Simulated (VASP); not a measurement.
A run of VASP 6.6.1:

INCAR

```
  PREC = Accurate
  ENCUT = 600
  EDIFF = 1E-7
  ISMEAR = 0
  SIGMA = 0.03
  LREAL = False
  LASPH = True
  NELM = 80
  ALGO = Normal
  ISIF = 3
  LWAVE = False
  LCHARG = False
  METAGGA = R2SCAN
  LMIXTAU = True
  IBRION = 2
  NSW = 90
  EDIFFG = -0.005
  KPAR = 4
```

The input KPOINTS:

```
regular mesh
0
Gamma
  6 6 5
```

The input POSCAR:

```
SiO2                                    
1.0
    4.9230051615     -0.0000000000     -0.0000000000
   -2.4615025807      4.2634475328      0.0000000000
   -0.0000000000      0.0000000000      5.4213136654
  Si              O             
     3     6
Direct
     0.5308752528267452    0.0000000000000000    0.3333333332999970
     0.0000000000000000    0.5308752528267452    0.6666666667000030
     0.4691247471732547    0.4691247471732547    1.0000000000000000
     0.1449293520040711    0.4132900731931533    0.8813726554273600
     0.5867099268068467    0.7316392788109178    0.2147059887273571
     0.2683607211890821    0.8550706479959289    0.5480393221273629
     0.4132900731931533    0.1449293520040711    0.1186273445726399
     0.7316392788109178    0.5867099268068467    0.7852940112726430
     0.8550706479959289    0.2683607211890821    0.4519606778726370
```

Potentials or basis: VASP PAW PBE potentials, release 64 (Si, O).

Command:

```bash
$ cat potpaw_PBE.64/Si/POTCAR potpaw_PBE.64/O/POTCAR > POTCAR
$ mpirun -np 4 vasp_std > vasp.out
```

Hardware: 4 MPI ranks on Intel(R) Xeon(R) Platinum 8259CL CPU @ 2.50GHz (Skylake/Cascade Lake), with other jobs on the host.

Q: Estimate the wall time of this run.

A: Run time: 24 min on 4 MPI ranks on Intel(R) Xeon(R) Platinum 8259CL CPU @ 2.50GHz (Skylake/Cascade Lake), on a shared host, peak memory 0.33 GiB a rank. Counts: scf iterations 165, k points 27, ion steps 19.
